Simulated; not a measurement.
All numbers below come from an electronic-structure code, DFT PBE, scalar-relativistic, plane waves, PAW. All cells share a 420 eV cutoff and Γ-centred k meshes spaced at most about 0.3 Å⁻¹ (about 0.25 or finer for metals, 2π included). No spin polarisation.

Each guess is relaxed in cell and atoms at zero pressure, on a coarse mesh first where it starts far from rest and then on a converged one. The steps can't lower the symmetry of the start, but it can rise. Energies are static (0 K, no zero-point motion).

Two unrelaxed guesses for SnSeS:

A.

```
CELL_PARAMETERS angstrom
6.10918 0.00000 0.00000
-3.05459 5.29070 0.00000
0.00000 0.00000 5.72870
ATOMIC_POSITIONS crystal
Sn 0.00000 0.00000 0.74106
Sn 0.00000 0.00000 0.25894
Se 0.33333 0.66667 0.50000
Se 0.66667 0.33333 0.50000
S 0.33333 0.66667 0.00000
S 0.66667 0.33333 0.00000
```

B.

```
CELL_PARAMETERS angstrom
4.78157 0.00000 0.00000
-2.39079 4.14096 0.00000
0.00000 0.00000 8.15067
ATOMIC_POSITIONS crystal
Sn 0.00000 0.00000 0.00000
Sn 0.00000 0.00000 0.50000
Se 0.33333 0.66667 0.75000
Se 0.66667 0.33333 0.25000
S 0.33333 0.66667 0.25000
S 0.66667 0.33333 0.75000
```

Problem. Which guess leads to the lower structure, and by how much?

Solution. B ends lower, by 135 meV/atom. A: P6/mmm at 30.9 Å³/atom → P6/mmm at 22.6 Å³/atom; B: P6_3/mmc at 26.9 Å³/atom → P6_3/mmc at 23.3 Å³/atom. The shortest distance is 2.79 Å (Sn–Sn) in the end of A and 2.69 Å (Se–S) in the end of B. End of A. Conventional cell: a = 5.265 Å, c = 5.647 Å. Around Sn lie 2 Sn at 2.79–2.86 Å, 6 S at 3.34 Å and 6 Se at 3.36 Å; Se is surrounded by 2 S at 2.82 Å, 3 Se at 3.04 Å and 6 Sn at 3.36 Å; around S lie 2 Se at 2.82 Å, 3 S at 3.04 Å and 6 Sn at 3.34 Å. End of B. Conventional cell: a = 4.658 Å, c = 7.426 Å. Sn has 6 S at 3.27 Å, 6 Se at 3.27 Å and 2 Sn at 3.71 Å; around Se lie 3 S at 2.69 Å and 6 Sn at 3.27 Å; around S lie 3 Se at 2.69 Å and 6 Sn at 3.27 Å.

Ends held by symmetry can be saddle points. Neither end is the lowest form computed: that has space group P3m1 (No. 156), is reached from a Materials Project cell and lies 0.57 eV/atom below the better end. Even the lowest of the cells shown lies +0.22 eV/atom against the elements. Some candidate types were left out of the draw beforehand, so a known form may be missing.
